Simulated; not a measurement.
## Several inputs for Ta2Tl4S11

Cell: a Materials Project structure (computed, not necessarily an observed phase), taken as it stands.

Space group P-1 (No. 2); a = 8.0019, b = 9.0165, c = 13.3193 Å, α = 72.13°, β = 89.21°, γ = 85.25°.

| site | Wyckoff | site symmetry | x | y | z |
| --- | --- | --- | --- | --- | --- |
| Ta1 | 2i | 1 | 0.6644 | 0.8906 | 0.8093 |
| Ta3 | 2i | 1 | 0.8754 | 0.6371 | 0.6950 |
| Tl5 | 2i | 1 | 0.7579 | 0.5797 | 0.4149 |
| Tl7 | 2i | 1 | 0.4987 | 0.7264 | 0.1143 |
| Tl9 | 2i | 1 | 0.7840 | 0.0357 | 0.4271 |
| Tl11 | 2i | 1 | 0.9417 | 0.2384 | 0.0238 |
| S13 | 2i | 1 | 0.9951 | 0.2927 | 0.4661 |
| S15 | 2i | 1 | 0.6107 | 0.8082 | 0.6284 |
| S17 | 2i | 1 | 0.9546 | 0.3558 | 0.7544 |
| S19 | 2i | 1 | 0.8954 | 0.5110 | 0.1866 |
| S21 | 2i | 1 | 0.6049 | 0.5716 | 0.6484 |
| S23 | 2i | 1 | 0.6335 | 0.1390 | 0.6682 |
| S25 | 2i | 1 | 0.2721 | 0.0428 | 0.0440 |
| S27 | 2i | 1 | 0.4777 | 0.6843 | 0.8813 |
| S29 | 2i | 1 | 0.2725 | 0.3980 | 0.1119 |
| S31 | 2i | 1 | 0.0444 | 0.1328 | 0.2545 |
| S33 | 2i | 1 | 0.4126 | 0.0716 | 0.7471 |

One atom of each set is listed.

Reference run. The numbers come from a DFT calculation (PBE, plane waves and PAW, scalar-relativistic, 420 eV cutoff, Γ-centred 4×4×3 k-points, Fermi–Dirac smearing 0.02 eV).

It gives V_zz (10²¹ V/m²) S23 23.5 (η 0.41), Ta3 16.08 (η 0.55), Tl11 13.52 (η 0.94), among others. Each of these runs changes the input as listed (caps on SCF iterations aside):

A. scf.occupations.method: fermi_dirac → cold; scf.occupations.width: 0.02 → 0.2; hamiltonian.xc: pbe → pbesol
B. crystal.symmetry: not typed → {detect: false}; kpoints.mp_grid.shift: not typed → [0.5, 0.5, 0.5]; hamiltonian.hubbard: not typed → {sites: [{species: Ta, l: d, u_eff: 6.0}], double_counting: fll}

(1) Which of these changes matter for the gradients?

Results:

(1) 

| run | S23 V_zz (η) | Ta3 V_zz (η) | Tl11 V_zz (η) | largest change of a gradient tensor, all atoms | note |
| --- | --- | --- | --- | --- | --- |
| A | 22.9 (0.40) | 15.92 (0.57) | 13.51 (0.95) | 0.55 | converged; another functional |
| B | 23.9 (0.46) | 20.3 (0.49) | 14.17 (0.87) | 4.45 | converged |

Run B moves them most, on Ta3 (V_zz from 16.08 to 20.3); against its own size the tensor moves most on S25 among sites above 0.3 (by 2.87, V_zz from -3.86 to 2.15).

Run A changes scf.occupations, hamiltonian.xc together, so the table can't tell their shares apart.

Run B changes kpoints.mp_grid.shift, hamiltonian.hubbard together, so the table can't tell their shares apart.

On the reference run: The largest force is 0.4 eV/Å, so the atoms aren't at the calculated equilibrium and relaxing them would move these values. Spin–orbit coupling is left out, which by the program's warning shifts gradients at and beside heavy atoms such as Tl by some per cent, and by up to a factor of two. With these PAW files V_zz is typically within 2 to 3 % of all-electron values, but misses above 10 % occur on Ta.

Run times: 3 timed runs behind this (inputs of 34 atoms) needed 2.1 to 4.3 min of wall time each, on 4 threads of Arm Neoverse V2. Launch command: `dft run input.yaml --threads 4 --pin off --max-ram 8192MiB --backend cpu --events-out ev --progress --plain --runs-dir out`. The hosts were shared, so the times are rough. The program was a development build.
